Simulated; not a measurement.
Crystal: CaP2Ru2.

```xyz
5
Lattice="-2.0233 2.0233 4.9637 2.0233 -2.0233 4.9637 2.0233 2.0233 -4.9637" Properties=species:S:1:pos:R:3 pbc="T T T"
Ru    2.0233    0.0000    2.4818
Ru    0.0000    2.0233    2.4818
Ca    0.0000    0.0000    0.0000
P     0.0000    0.0000    3.6164
P     0.0000    0.0000    6.3109
```

The cell is a database's computed one.

- Program: an electronic-structure code
- Task: relaxation of cell and atoms
- Functional: PBEsol
- Potentials or basis: built-in PAW
- Cutoff: 420 eV (not typed: the program's choice for these potentials)
- k mesh: 9 × 9 × 9
- Occupations: fermi-dirac, width 0.05 eV
- Spin: no spin polarisation

At the start: volume 16.26 Å³/atom.

Where does the relaxation end?

It ends after 5 steps and the volume is 15.66 Å³/atom (-3.6 %); space group I4/mmm (No. 139, to 0.05 Å).

The path:
```tsv
step	energy change (eV)	largest force (eV/Å)	volume (Å³)
1	0.0000	0.1608	81.28
2	-0.0301	0.1136	78.73
3	-0.0377	0.1213	78.12
4	-0.0388	0.0001	78.31
5	-0.0383	0.0002	78.31
```

Final structure:
```cif
data_structure
_symmetry_space_group_name_H-M 'P 1'
_symmetry_Int_Tables_number 1
_cell_length_a 5.6005
_cell_length_b 5.6005
_cell_length_c 5.6005
_cell_angle_alpha 137.821
_cell_angle_beta 137.821
_cell_angle_gamma 61.177
_cell_volume 78.31
loop_
_atom_site_label
_atom_site_type_symbol
_atom_site_fract_x
_atom_site_fract_y
_atom_site_fract_z
_atom_site_occupancy
Ru1 Ru 0.25000 0.75000 0.50000 1
Ru2 Ru 0.75000 0.25000 0.50000 1
Ca1 Ca 0.00000 0.00000 0.00000 1
P1 P 0.36903 0.36903 0.00000 1
P2 P 0.63097 0.63097 0.00000 1
```

Caveat: the plane-wave basis is chosen anew once the cell has moved, so the energies of steps on either side of that aren't comparable; the PAW data sets come from PBE, with cores solved anew for the run's functional, which leaves a small shift of forces and pressure.

Cost: a run of the PBEsol cell relaxation behind this (5 atoms in its input) took 42 s of wall time on one thread of Intel Xeon at 2.3 GHz, with a peak memory of 0.5 GiB. The command was `dft run input.yaml --threads 1 --pin off --max-ram 3584MiB --backend cpu --events-out ev --progress --plain --runs-dir out`. The host was shared, and the program was a development build.
